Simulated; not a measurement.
**ZrOs under pressure: fit and missing row**

ZrOs, Pm-3m, a = 3.282 Å. The structure is a COD entry; whether it is the stable form wasn't checked. The program: PBE, PAW, 420 eV, Γ-centred 14×14×14 mesh on 2 atoms, Gaussian smearing 0.10 eV; no spin polarisation. Cell and atoms are relaxed at each pressure, and no other structure is tried, so the rows at high pressure may lie past a change of phase.

| V (Å³/atom) | P (GPa) |
| --- | --- |
| 14.571 | 59.99 |
| 15.785 | 30.00 |
| 16.607 | 15.00 |
| ? | 8.00 |
| 17.436 | 2.99 |
| 17.680 | -0.01 |
| 17.941 | -2.99 |

Task: Take V0 = 17.680 Å³/atom, count pressures from its P0 = -0.01 GPa, fit the third-order Birch–Murnaghan form to the other rows, and predict the missing volume.

Result: With the Eulerian strain f = ½[(V0/V)^(2/3) − 1] and y = (P − P0)/[3f(1 + 2f)^(5/2)], the form is the line y = B0 + 1.5 B0 (B0′ − 4) f. Rows (f, y): 0.06881, 210.6; 0.03926, 210.9; 0.02131, 211.5; 0.00465, 210.1; -0.00486, 209.4. Means f = 0.02583, y = 210.50; Σ(Δf)² = 0.003439, ΣΔfΔy = 0.04738; the slope is their ratio. y = 210.1 + 13.78 f GPa, so B0 = 210.1 GPa and B0′ = 4 + 2 × (13.78)/(3 × 210.1) = 4.04. P = 8.00 GPa is met at f = 0.01197 (y = 210.26), so V = V0 (1 + 2f)^(−3/2) = 17.064 Å³/atom. The run gave 17.066 Å³/atom, so the fit is 0.002 Å³/atom too low, within the rms miss on the fitted rows (0.003 Å³/atom).

Spin–orbit coupling is left out, which can shift energies with elements as heavy as these.

Run times: 7 of the runs behind this (inputs of 2 atoms) took 4.1 to 21 s of wall time each (median 9.8 s), on one thread of Arm Neoverse V1 (where recorded). For example: PBE cell relaxation, 21 s. Launch command of the longest: `dft run input.yaml --threads 1 --pin off --max-ram 2560MiB --backend cpu --events-out ev --progress --plain --runs-dir out`. Some hosts were shared, and the program was a development build.
